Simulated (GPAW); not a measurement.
# NiO (Fm-3m) in GPAW: a series of runs

Aim: see how the results for NiO move with the level of theory and the settings. Levels: revPBE, BLYP. Tasks: relaxation of cell and atoms.

All numbers are computed with GPAW 26.7.0; they aren't measurements. Logs are shortened: lines on timing, memory, paths and dates and some standing lists are left out, and cuts for length are marked. The log counts tension as positive stress, the text compression.

## 1. Starting point

It takes space group Fm-3m (No. 225, cubic). The conventional cell has a = 4.172 Å, b = 4.172 Å, c = 4.172 Å, α = 90.00°, β = 90.00°, γ = 90.00°. Around Ni (site symmetry m-3m) lie 6 O at 2.09 Å. O (site symmetry m-3m) has 6 Ni at 2.09 Å as nearest neighbours.

## 2. Relaxation of cell and atoms, revPBE, collinear spin, ferromagnetic start, target pressure 20 GPa, at which the enthalpy is minimised

Contents of run.py:

```python
from ase.filters import FrechetCellFilter
from ase.io import read, write
from ase.optimize import LBFGS
from ase.units import GPa
from gpaw import GPAW, PW

atoms = read('POSCAR')
atoms.set_initial_magnetic_moments([1.0, 0.0])

calc = GPAW(mode=PW(800),
            xc='revPBE',
            kpts={'size': (11, 11, 11), 'gamma': True},
            occupations={'name': 'fermi-dirac', 'width': 0.05},
            nbands=22,
            convergence={'density': 1e-05, 'forces': 0.0001},
            maxiter=150,
            txt='gpaw.txt')
atoms.calc = calc
opt = LBFGS(FrechetCellFilter(atoms, scalar_pressure=20 * GPa), trajectory='relax.traj', logfile='-')
done = opt.run(fmax=0.05, steps=40)
calc.write('gs.gpw')
write('result.traj', atoms)
print('Converged:', done)
print('Cell:', atoms.cell.cellpar().round(4))
print('Volume:', round(atoms.get_volume(), 4))
print(atoms.get_scaled_positions().round(5))
```

Contents of POSCAR:

```
NiO
1.0
    0.0000000000      2.0859016414      2.0859016414
    2.0859016414      0.0000000000      2.0859016414
    2.0859016414      2.0859016414      0.0000000000
Ni O
1 1
Direct
    0.0000000000      0.0000000000      0.0000000000
    0.5000000000      0.5000000000      0.5000000000
```

Potentials or basis: the program's PAW data sets (release 1.2.1) made for this functional, pw.

On the command line:

```bash
$ OMP_NUM_THREADS=1 python run.py
```

gpaw.txt:

```text
__  _  _
 | _ |_)|_||  |
 |__||  | ||/\| - 26.7.0

Input parameters:
  mode=PW(ecut=800.0),
  convergence={'density': 1e-05, 'forces': 0.0001},
  kpts=MonkhorstPack(size=(11, 11, 11), gamma=True),
  maxiter=150,
  nbands=22,
  occupations=Occupations(name='fermi-dirac', width=0.05),
  xc=XC(name='revPBE')

Diagonalizing LCAO Hamiltonian
Converting LCAO to pw mode

              O

       Ni

Atoms  # Å, Bohr magnetons
|   | symbol |        x |        y |        z |    initial magnetic moments |
|---|--------|----------|----------|----------|-----------------------------|
| 0 |     Ni | 0.000000 | 0.000000 | 0.000000 | ( 0.0000,  0.0000,  1.0000) |
| 1 |      O | 2.085902 | 2.085902 | 2.085902 | ( 0.0000,  0.0000,  0.0000) |

Unit cell  # Å
| periodic |        x |        y |        z |  lengths |    angles |
|----------|----------|----------|----------|----------|-----------|
|      yes | 0.000000 | 2.085902 | 2.085902 | 2.949910 | 60.000000 |
|      yes | 2.085902 | 0.000000 | 2.085902 | 2.949910 | 60.000000 |
|      yes | 2.085902 | 2.085902 | 0.000000 | 2.949910 | 60.000000 |

Number of symmetries: 48
Symmetry operations  # r_c * U_cc + t_c -> r_c
|    | kind |            matrix            |
|----|------|------------------------------|
|  0 |  σ   |  1, 0, 0,  1, 0,-1,  1,-1, 0 |
|  1 |  C2  |  1, 0, 0,  1,-1, 0,  1, 0,-1 |
|  2 |  E   |  1, 0, 0,  0, 1, 0,  0, 0, 1 |
|  3 |  σ   |  1, 0, 0,  0, 0, 1,  0, 1, 0 |
|  4 |  C4  |  1, 0,-1,  1, 0, 0,  1,-1, 0 |
|  5 |  S6  |  1, 0,-1,  1,-1, 0,  1, 0, 0 |
|  6 |  σ   |  1, 0,-1,  0, 1,-1,  0, 0,-1 |
|  7 |  C3  |  1, 0,-1,  0, 0,-1,  0, 1,-1 |
|  8 |  S6  |  1,-1, 0,  1, 0, 0,  1, 0,-1 |
|  9 |  C4  |  1,-1, 0,  1, 0,-1,  1, 0, 0 |
| 10 |  C3  |  1,-1, 0,  0,-1, 1,  0,-1, 0 |
| 11 |  σ   |  1,-1, 0,  0,-1, 0,  0,-1, 1 |
| 12 |  σ   |  0, 1, 0,  1, 0, 0,  0, 0, 1 |
| 13 |  C4  |  0, 1, 0,  0, 1,-1, -1, 1, 0 |
| 14 |  C3  |  0, 1, 0,  0, 0, 1,  1, 0, 0 |
| 15 |  S6  |  0, 1, 0, -1, 1, 0,  0, 1,-1 |
| 16 |  C2  |  0, 1,-1,  1, 0,-1,  0, 0,-1 |
| 17 |  σ   |  0, 1,-1,  0, 1, 0, -1, 1, 0 |
| 18 |  S4  |  0, 1,-1,  0, 0,-1,  1, 0,-1 |
| 19 |  C4  |  0, 1,-1, -1, 1, 0,  0, 1, 0 |
| 20 |  C3  |  0, 0, 1,  1, 0, 0,  0, 1, 0 |
| 21 |  σ   |  0, 0, 1,  0, 1, 0,  1, 0, 0 |
[... 235 lines left out ...]
Stress tensor  # eV/Ang^3
|         x |         y |         z |
|-----------|-----------|-----------|
| -0.096222 | -0.000000 |  0.000000 |
| -0.000000 | -0.096222 |  0.000000 |
|  0.000000 |  0.000000 | -0.096222 |

Forces  # eV/Ang
|        x |        y |        z |
|----------|----------|----------|
| -0.00000 | -0.00000 | -0.00000 |  # Ni   0
| -0.00000 | -0.00000 |  0.00000 |  # O    1

Interpolating wave functions to new cell

              O

       Ni

Atoms  # Å, Bohr magnetons
|   | symbol |         x |         y |         z |    initial magnetic moments |
|---|--------|-----------|-----------|-----------|-----------------------------|
| 0 |     Ni | -0.000000 | -0.000000 | -0.000000 | ( 0.0000,  0.0000,  1.4900) |
| 1 |      O |  2.082037 |  2.082037 |  2.082037 | ( 0.0000,  0.0000,  0.2122) |

Unit cell  # Å
| periodic |        x |        y |         z |  lengths |    angles |
|----------|----------|----------|-----------|----------|-----------|
|      yes | 0.000000 | 2.082037 |  2.082037 | 2.944445 | 60.000000 |
|      yes | 2.082037 | 0.000000 |  2.082037 | 2.944445 | 60.000000 |
|      yes | 2.082037 | 2.082037 | -0.000000 | 2.944445 | 60.000000 |

Number of symmetries: 48
Symmetry operations  # r_c * U_cc + t_c -> r_c
|    | kind |            matrix            |
|----|------|------------------------------|
|  0 |  σ   |  1, 0, 0,  1, 0,-1,  1,-1, 0 |
|  1 |  C2  |  1, 0, 0,  1,-1, 0,  1, 0,-1 |
|  2 |  E   |  1, 0, 0,  0, 1, 0,  0, 0, 1 |
|  3 |  σ   |  1, 0, 0,  0, 0, 1,  0, 1, 0 |
|  4 |  C4  |  1, 0,-1,  1, 0, 0,  1,-1, 0 |
|  5 |  S6  |  1, 0,-1,  1,-1, 0,  1, 0, 0 |
|  6 |  σ   |  1, 0,-1,  0, 1,-1,  0, 0,-1 |
|  7 |  C3  |  1, 0,-1,  0, 0,-1,  0, 1,-1 |
|  8 |  S6  |  1,-1, 0,  1, 0, 0,  1, 0,-1 |
|  9 |  C4  |  1,-1, 0,  1, 0,-1,  1, 0, 0 |
| 10 |  C3  |  1,-1, 0,  0,-1, 1,  0,-1, 0 |
| 11 |  σ   |  1,-1, 0,  0,-1, 0,  0,-1, 1 |
| 12 |  σ   |  0, 1, 0,  1, 0, 0,  0, 0, 1 |
| 13 |  C4  |  0, 1, 0,  0, 1,-1, -1, 1, 0 |
| 14 |  C3  |  0, 1, 0,  0, 0, 1,  1, 0, 0 |
| 15 |  S6  |  0, 1, 0, -1, 1, 0,  0, 1,-1 |
| 16 |  C2  |  0, 1,-1,  1, 0,-1,  0, 0,-1 |
| 17 |  σ   |  0, 1,-1,  0, 1, 0, -1, 1, 0 |
| 18 |  S4  |  0, 1,-1,  0, 0,-1,  1, 0,-1 |
| 19 |  C4  |  0, 1,-1, -1, 1, 0,  0, 1, 0 |
| 20 |  C3  |  0, 0, 1,  1, 0, 0,  0, 1, 0 |
| 21 |  σ   |  0, 0, 1,  0, 1, 0,  1, 0, 0 |
[... 225 lines left out ...]
No gap
No difference between direct/indirect transitions

Stress tensor  # eV/Ang^3
|         x |         y |         z |
|-----------|-----------|-----------|
| -0.103992 |  0.000000 |  0.000000 |
|  0.000000 | -0.103992 | -0.000000 |
|  0.000000 | -0.000000 | -0.103992 |

Forces  # eV/Ang
|       x |        y |        z |
|---------|----------|----------|
| 0.00000 |  0.00000 |  0.00000 |  # Ni   0
| 0.00000 | -0.00000 | -0.00000 |  # O    1

Interpolating wave functions to new cell

              O

       Ni

Atoms  # Å, Bohr magnetons
|   | symbol |         x |         y |         z |    initial magnetic moments |
|---|--------|-----------|-----------|-----------|-----------------------------|
| 0 |     Ni | -0.000000 | -0.000000 | -0.000000 | ( 0.0000,  0.0000,  1.4798) |
| 1 |      O |  2.071914 |  2.071914 |  2.071914 | ( 0.0000,  0.0000,  0.2103) |

Unit cell  # Å
| periodic |         x |        y |        z |  lengths |    angles |
|----------|-----------|----------|----------|----------|-----------|
|      yes | -0.000000 | 2.071914 | 2.071914 | 2.930128 | 60.000000 |
|      yes |  2.071914 | 0.000000 | 2.071914 | 2.930128 | 60.000000 |
|      yes |  2.071914 | 2.071914 | 0.000000 | 2.930128 | 60.000000 |

Number of symmetries: 48
Symmetry operations  # r_c * U_cc + t_c -> r_c
|    | kind |            matrix            |
|----|------|------------------------------|
|  0 |  σ   |  1, 0, 0,  1, 0,-1,  1,-1, 0 |
|  1 |  C2  |  1, 0, 0,  1,-1, 0,  1, 0,-1 |
|  2 |  E   |  1, 0, 0,  0, 1, 0,  0, 0, 1 |
|  3 |  σ   |  1, 0, 0,  0, 0, 1,  0, 1, 0 |
|  4 |  C4  |  1, 0,-1,  1, 0, 0,  1,-1, 0 |
|  5 |  S6  |  1, 0,-1,  1,-1, 0,  1, 0, 0 |
|  6 |  σ   |  1, 0,-1,  0, 1,-1,  0, 0,-1 |
|  7 |  C3  |  1, 0,-1,  0, 0,-1,  0, 1,-1 |
|  8 |  S6  |  1,-1, 0,  1, 0, 0,  1, 0,-1 |
|  9 |  C4  |  1,-1, 0,  1, 0,-1,  1, 0, 0 |
| 10 |  C3  |  1,-1, 0,  0,-1, 1,  0,-1, 0 |
| 11 |  σ   |  1,-1, 0,  0,-1, 0,  0,-1, 1 |
| 12 |  σ   |  0, 1, 0,  1, 0, 0,  0, 0, 1 |
| 13 |  C4  |  0, 1, 0,  0, 1,-1, -1, 1, 0 |
| 14 |  C3  |  0, 1, 0,  0, 0, 1,  1, 0, 0 |
| 15 |  S6  |  0, 1, 0, -1, 1, 0,  0, 1,-1 |
| 16 |  C2  |  0, 1,-1,  1, 0,-1,  0, 0,-1 |
| 17 |  σ   |  0, 1,-1,  0, 1, 0, -1, 1, 0 |
| 18 |  S4  |  0, 1,-1,  0, 0,-1,  1, 0,-1 |
| 19 |  C4  |  0, 1,-1, -1, 1, 0,  0, 1, 0 |
| 20 |  C3  |  0, 0, 1,  1, 0, 0,  0, 1, 0 |
| 21 |  σ   |  0, 0, 1,  0, 1, 0,  1, 0, 0 |
[... 226 lines left out ...]
No gap
No difference between direct/indirect transitions

Stress tensor  # eV/Ang^3
|         x |         y |         z |
|-----------|-----------|-----------|
| -0.124726 |  0.000000 | -0.000000 |
|  0.000000 | -0.124726 |  0.000000 |
| -0.000000 |  0.000000 | -0.124726 |

Forces  # eV/Ang
|       x |       y |        z |
|---------|---------|----------|
| 0.00000 | 0.00000 |  0.00000 |  # Ni   0
| 0.00000 | 0.00000 | -0.00000 |  # O    1

# Writing to gs.gpw (mode='')
```

Wall time 2.5 min (1 thread of Arm Neoverse V1, shared host); peak memory 0.27 GiB.

What came out:

* Free energy: -12.5444 eV
* Relaxed volume: 8.89 Å³/atom
* Relaxed cell: a = 2.930 Å, b = 2.930 Å, c = 2.930 Å, α = 60.00°, β = 60.00°, γ = 60.00°
* Space group after relaxing (to 0.05 Å): Fm-3m (No. 225)
* Energy change on relaxing (the enthalpy is what falls): +20.6 meV/atom
* Ionic steps: 3
* Pressure after relaxing: 20.0 GPa
* Band gap on the k mesh: none (metal or under the smearing width)
* Net moment: 1.73 μB per cell
* Site moments: Ni +1.45; O +0.20 μB

The path:
```csv
step,energy change (eV),largest force (eV/Å),pressure (GPa),volume (Å³)
1,0.0000,0.0000,15.42,18.15
2,0.0104,0.0000,16.66,18.05
3,0.0411,0.0000,19.98,17.79
```

Final structure:
```
Ni O
1.0
     0.00000    2.07191    2.07191
     2.07191    0.00000    2.07191
     2.07191    2.07191    0.00000
Ni O
1 1
Direct
  0.00000 0.00000 0.00000
  0.50000 0.50000 0.50000
```

Caveat: each step starts from the last one's moments, so a moment once lost doesn't come back; the stock nickel data set gives pressures a few GPa off other programs; the real-space grid changes only in steps as the cell moves; a cell with one magnetic atom can't hold antiferromagnetic order, which such compounds often take; semilocal functionals often make such compounds metallic where correlation or magnetic order opens a gap, which also shifts bond lengths. With open d or f shells a metallic result of revPBE can be an artefact of self-interaction; +U or a hybrid may open a gap.

## 3. Relaxation of cell and atoms, BLYP, collinear spin, ferromagnetic start, target pressure -2 GPa, at which the enthalpy is minimised

Contents of run.py:

```python
from ase import Atoms
from ase.filters import FrechetCellFilter
from ase.io import write
from ase.optimize import BFGS
from ase.units import GPa
from gpaw import GPAW, PW, setup_paths

setup_paths.insert(0, '.')

atoms = Atoms(['Ni', 'O'],
              cell=[[0.0, 2.0859016414, 2.0859016414],
                    [2.0859016414, 0.0, 2.0859016414],
                    [2.0859016414, 2.0859016414, 0.0]],
              scaled_positions=[[0.0, 0.0, 0.0],
                                [0.5, 0.5, 0.5]],
              pbc=True)
atoms.set_initial_magnetic_moments([1.0, 0.0])

calc = GPAW(mode=PW(800),
            xc='BLYP',
            kpts={'size': (11, 11, 11), 'gamma': True},
            occupations={'name': 'fermi-dirac', 'width': 0.05},
            nbands=22,
            convergence={'density': 1e-05, 'forces': 0.0001},
            eigensolver='davidson',
            maxiter=150,
            txt='gpaw.txt')
atoms.calc = calc
opt = BFGS(FrechetCellFilter(atoms, scalar_pressure=-2 * GPa), trajectory='relax.traj', logfile='-')
done = opt.run(fmax=0.05, steps=40)
calc.write('gs.gpw')
write('result.traj', atoms)
print('Converged:', done)
print('Cell:', atoms.cell.cellpar().round(4))
print('Volume:', round(atoms.get_volume(), 4))
print(atoms.get_scaled_positions().round(5))
```

Potentials or basis: PAW data sets generated in the run's folder for this functional, pw.

On the command line:

```bash
$ gpaw-setup -f BLYP Ni O
$ OMP_NUM_THREADS=1 python run.py
```

It took 2.2 min on 1 thread of Arm Neoverse V1, shared host; peak memory 0.25 GiB.

The run converged. Its results:

| Property | Result |
| --- | --- |
| Free energy | -12.3889 eV |
| Relaxed volume | 10.02 Å³/atom |
| Relaxed cell | a = 3.049 Å, b = 3.049 Å, c = 3.049 Å, α = 60.00°, β = 60.00°, γ = 60.00° |
| Space group after relaxing (to 0.05 Å) | Fm-3m (No. 225) |
| Energy change on relaxing (the enthalpy is what falls) | -41.0 meV/atom |
| Ionic steps | 3 |
| Pressure after relaxing | -1.6 GPa |
| Band gap on the k mesh | none (metal or under the smearing width) |
| Net moment | 1.88 μB per cell |
| Site moments | Ni +1.54; O +0.23 μB |

The path:
```csv
step,energy change (eV),largest force (eV/Å),pressure (GPa),volume (Å³)
1,0.0000,0.0000,15.94,18.15
2,-0.0353,0.0000,11.68,18.55
3,-0.0819,0.0000,-1.60,20.04
```

Final structure:
```
CELL_PARAMETERS angstrom
0.00000 2.15571 2.15571
2.15571 0.00000 2.15571
2.15571 2.15571 0.00000
ATOMIC_POSITIONS crystal
Ni 0.00000 0.00000 0.00000
O 0.50000 0.50000 0.50000
```

Levels at points of the mesh, in eV from the Fermi level:
Spin up:
```
           k point  band 10  band 11  band 12  band 13  band 14  band 15
(0.00, 0.00, 0.00)    -2.52    -2.52    -2.52     1.11    18.07    18.39
```
Spin down:
| k point | band 6 | band 7 | band 8 | band 9 | band 10 | band 11 | band 12 | band 13 | band 14 | band 15 |
| --- | --- | --- | --- | --- | --- | --- | --- | --- | --- | --- |
| (0.00, 0.00, 0.00) | -2.15 | -2.15 | -1.69 | -1.69 | -1.69 | -0.36 | -0.36 | 1.46 | 18.01 | 18.61 |

Caveat: each step starts from the last one's moments, so a moment once lost doesn't come back; the stock nickel data set gives pressures a few GPa off other programs; the real-space grid changes only in steps as the cell moves; a cell with one magnetic atom can't hold antiferromagnetic order, which such compounds often take; semilocal functionals often make such compounds metallic where correlation or magnetic order opens a gap, which also shifts bond lengths. BLYP gives volumes clearly too large for solids.
